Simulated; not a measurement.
Wanted: the native input for a run.

```
Task                                : band structure
Functional                          : PBE
Potentials or basis                 : built-in PAW
Cutoff                              : 420 eV (not typed: the program's choice for these potentials)
k mesh                              : 8 × 8 × 8
Occupations                         : fermi-dirac, width 0.05 eV
Spin                                : collinear spin, ferromagnetic start
Starting moments                    : [0.0, 0.0, 0.0, 0.0, 4.0] μB
Path                                : [["G", "X", "M", "G", "Z", "P", "N", "Z1", "M"], ["X", "P"]]
Points for each segment of the path : 14
```

Crystal: MnAu4.

```
Au Mn
1.0
    -3.26528    3.26528    2.00106
     3.26528   -3.26528    2.00106
     3.26528    3.26528   -2.00106
Au Mn
4 1
Cartesian
  1.3362 3.9284 0.0000
  0.6631 1.9290 2.0011
  2.6021 1.3362 0.0000
  1.9290 -0.6631 2.0011
  0.0000 0.0000 0.0000
```

The cell is a database's computed one.

These files were run (other wordings do the same):

input.yaml

```yaml
crystal:
  lattice:
    - [-3.2652766479, 3.2652766479, 2.0010586799]
    - [3.2652766479, -3.2652766479, 2.0010586799]
    - [3.2652766479, 3.2652766479, -2.0010586799]
  atoms:
    - { symbol: Au, position: [0.601544965, 0.204611735, 0.8061567] }
    - { symbol: Au, position: [0.795388265, 0.601544965, 0.39693323] }
    - { symbol: Au, position: [0.204611735, 0.398455035, 0.60306677] }
    - { symbol: Au, position: [0.398455035, 0.795388265, 0.1938433] }
    - { symbol: Mn, position: [0.0, 0.0, 0.0], spin: 4.0 }
hamiltonian:
  xc: pbe
  pseudopotentials: { kind: paw }
magnetization:
  spin_polarized: true
kpoints:
  mp_grid: { grid: [8, 8, 8] }
  band_path:
    path:
      - [[0.0, 0.0, 0.0], [0.0, 0.0, 0.5], [-0.5, 0.5, 0.5], [0.0, 0.0, 0.0], [0.3438900764, 0.3438900764, -0.3438900764], [0.25, 0.25, 0.25], [0.0, 0.5, 0.0], [-0.3438900764, 0.6561099236, 0.3438900764], [-0.5, 0.5, 0.5]]
      - [[0.0, 0.0, 0.5], [0.25, 0.25, 0.25]]
    npoints: 14
scf:
  occupations: { method: fermi_dirac, width: 0.05 }
  n_extra_bands: 12
output:
  forces: true
  stress: true
  eigenvalues: true
  fatbands: false
```

Potentials or basis: built-in PAW.

The run is started by

```sh
$ dft run input.yaml --threads 2 --pin off --max-ram 5632MiB --backend cpu --events-out ev --progress --plain --runs-dir out
```

Results of the run:

```json
{"Pressure": "1.9 GPa", "Largest force": "0.031 eV/Å", "Band gap on the k mesh": "none (metal or under the smearing width)", "Net moment": "4.15 μB per cell", "Absolute moment": "4.52 μB per cell", "Site moments": "Au +0.03; Mn +4.02 μB"}
```

Caveat: spin-orbit coupling is left out, which moves the levels of the heavy elements.

Run time: 12 s on 2 threads of AMD EPYC 9R45 96-Core Processor (Zen 5), on a shared host, peak memory 0.78 GiB.
